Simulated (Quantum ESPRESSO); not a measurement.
Sn: equation of state with PBEsol

The system is Sn.

```xyz
1
Lattice="-1.7265 1.7755 2.3383 1.7265 -1.7755 2.3383 1.7265 1.7755 -2.3383" Properties=species:S:1:pos:R:3 pbc="T T T"
Sn    0.0000    0.0000    0.0000
```

This isn't the form of Sn at room conditions, which is tetragonal (white tin).

```
Program             : Quantum ESPRESSO 7.5
Task                : equation of state
Functional          : PBEsol
Potentials or basis : GBRV 1.5 PBEsol
Cutoff              : 925 eV
Density cutoff      : 7401 eV
k mesh              : 11 × 11 × 11
Occupations         : fermi-dirac, width 0.05 eV
Spin                : no spin polarisation
```

The equilibrium volume is 26.56 Å³/atom (rough: see the caveat). The bulk modulus at fixed shape and positions is 57 GPa (rough).

Energy against volume, from the lowest point:
| volume (Å³/atom) | energy (meV/atom) |
| --- | --- |
| 26.953 | 0.00 |
| 27.526 | 4.86 |
| 28.100 | 13.27 |
| 28.673 | 24.84 |
| 29.247 | 39.17 |
| 29.820 | 55.96 |
| 30.394 | 74.90 |

All runs of the series together: 6.5 min on 2 threads of Intel(R) Xeon(R) Processor @ 2.70GHz (shared host).

Caveat: the minimum lies near or beyond the end of the volumes run; the cell was scaled at fixed shape and fractional positions, which overstates the stiffness of a crystal with free parameters, most of all of layers and chains.
